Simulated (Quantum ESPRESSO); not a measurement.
TlBr:

```
Tl Br
1.0
     3.98000    0.00000    0.00000
     0.00000    3.98000    0.00000
     0.00000    0.00000    3.98000
Tl Br
1 1
Cartesian
  0.0000 0.0000 0.0000
  1.9900 1.9900 1.9900
```

- Program: Quantum ESPRESSO 7.5
- Task: phonons
- Functional: LDA
- Potentials or basis: PseudoDojo 0.4.1 SR LDA standard
- Cutoff: 844 eV
- Density cutoff: 3374 eV
- k mesh: 4 × 4 × 4, shifted
- Occupations: fermi-dirac, width 0.05 eV
- Spin: no spin polarisation
- Form of the LDA correlation: PW92
- Most SCF iterations: 120
- SCF threshold: 4e-10 Ry
- Startingwfc: atomic
- Mixing beta: 0.1

The cell and the atoms were relaxed first, to 28.25 Å³/atom (a = 3.837 Å, b = 3.837 Å, c = 3.837 Å, α = 90.00°, β = 90.00°, γ = 90.00°), and the response was taken there.

The first run showed a gap, so the response started from a second, tighter run with fixed occupations.

Q: Which optical modes does the crystal have at the zone centre, and which show in infrared and Raman spectra?

A: The optical modes are T1u. Infrared active: T1u. None is Raman active.

Optical modes at Γ, degenerate ones joined, polar ones without the macroscopic field:
| cm⁻¹ | components | symmetry | active in | IR intensity, summed ((D/Å)²/amu) |
| --- | --- | --- | --- | --- |
| 49 | 3 | T1u | IR | 5.80 |

Zone-centre frequencies without and with the macroscopic field along z (cm⁻¹):
```
                optical modes in rising order
       without                       49 49 49
with the field                      49 49 114
```

Time and hardware: the LDA phonon run behind this needed 2.4 min on one thread of Arm Neoverse V2. The host was shared with other jobs, which can slow a run.
